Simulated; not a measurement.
## NaYSe$_{2}$: what symmetry allows forces and stress to be

```xyz
4
Lattice="2.1217 1.3329 7.2535 -2.1538 1.3108 7.2668 -0.0352 -2.4506 7.2270" Properties=species:S:1:pos:R:3 pbc="T T T"
Na    0.0000    0.0000    0.0000
Y    -0.0336    0.0966   10.8736
Se   -0.0170    0.1180   16.4433
Se   -0.0503    0.0751    5.3040
```

Computed with an electronic-structure code, DFT PBEsol, scalar-relativistic, plane waves, PAW.

Settings: cutoff 420 eV, Γ-centred mesh 9×9×9 on the computed 4-atom cell, Gaussian smearing of 0.02 eV; no spin polarisation.

This distorted cell has space group P-1, with 2 operations.

Question: Without a calculation: in which directions can each atom feel a force?

Answer: A force must be left unchanged by every operation that keeps its atom in place, so it lies in the space that those operations leave fixed. Atoms that the group maps onto each other feel forces of one size.
```json
{"atom": "Na1", "site symmetry": "-1", "operations at the site": "2", "equivalent to atom": "1", "allowed force (Cartesian)": "none"}
{"atom": "Y2", "site symmetry": "-1", "operations at the site": "2", "equivalent to atom": "2", "allowed force (Cartesian)": "none"}
{"atom": "Se3", "site symmetry": "1", "operations at the site": "1", "equivalent to atom": "3", "allowed force (Cartesian)": "any direction"}
{"atom": "Se4", "site symmetry": "1", "operations at the site": "1", "equivalent to atom": "3", "allowed force (Cartesian)": "any direction"}
```

That leaves 3 independent force components of 12. A relaxation in this cell that keeps the symmetry moves the atoms in these directions alone.

Question: And the stress tensor?

Answer: It must be invariant under the point group, which leaves 6 independent components.

Question: Do the computed values obey this?

Answer: Yes. Forces (eV/Å):
```
Na1  0.000  0.000  0.000
Y2   0.000  0.000  0.000
Se3 -0.098  0.119  0.753
Se4  0.098 -0.119 -0.753
```

Stress (GPa, compression positive, xx yy zz yz xz xy): -6.24 -7.19 -5.90 -0.65 0.41 -0.24. The program imposes the same operations on density, forces and stress, so this confirms the analysis and is no independent test of the calculation.

Run time: the PBEsol single point behind this (4 atoms in its input) took 66 s (wall time) on one thread (processor not recorded). The program was a development build.
